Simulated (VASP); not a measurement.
## MgTe: single point with PBE

The system is MgTe.

```
CELL_PARAMETERS angstrom
0.03344 2.97240 2.97240
3.00583 0.00000 3.00583
2.97240 2.97240 0.03344
ATOMIC_POSITIONS crystal
Mg 0.00000 0.00000 0.00000
Te 0.50000 0.50000 0.50000
```

The cell comes from a database or a generator and needn't be the stable form of this composition.

The cell isn't the ideal one: strain +0.0225 x Voigt [0, 0, 0, 0, 1, 0], atoms carried along.

```yaml
Program: VASP 6.6.1
Task: single point
Functional: PBE
Potentials_or_basis: VASP PAW PBE potentials, release 64 (Mg, Te)
Cutoff: 520 eV
k_mesh: 10 × 10 × 10
Occupations: gaussian, width 0.05 eV
Spin: no spin polarisation
```

The pressure is 0.7 GPa. The band gap on the k mesh is 0.31 eV, indirect (least direct gap 2.07 eV).

Stress tensor (GPa, compression positive):
```
 0.68  0.00 -0.69
 0.00  0.66  0.00
-0.69  0.00  0.68
```

Levels at points of the mesh, in eV from the valence-band top:
| k point | band 1 | band 2 | band 3 | band 4 | band 5 | band 6 | band 7 | band 8 |
| --- | --- | --- | --- | --- | --- | --- | --- | --- |
| (0.00, 0.00, 0.00) | -11.54 | -0.22 | -0.11 | 0.00 | 2.07 | 5.73 | 5.90 | 6.05 |
| (0.50, 0.00, 0.00) | -10.37 | -4.93 | -0.71 | -0.64 | 2.99 | 4.21 | 4.32 | 5.90 |
| (0.00, 0.50, 0.00) | -10.42 | -4.99 | -0.61 | -0.53 | 3.14 | 4.35 | 4.46 | 6.04 |
| (0.50, 0.50, 0.00) | -10.05 | -4.20 | -1.93 | -1.93 | 0.32 | 2.98 | 9.88 | 9.94 |
| (0.50, 0.00, 0.50) | -10.06 | -4.20 | -2.06 | -1.79 | 0.31 | 2.99 | 9.94 | 9.95 |

Run time: 27 s on 1 thread of Intel(R) Xeon(R) 6975P-C (Granite Rapids), with other jobs on the host, peak memory 0.26 GiB.

Caveat: spin-orbit coupling is left out, which moves the levels of the heavy elements. A k mesh can miss the band edges.
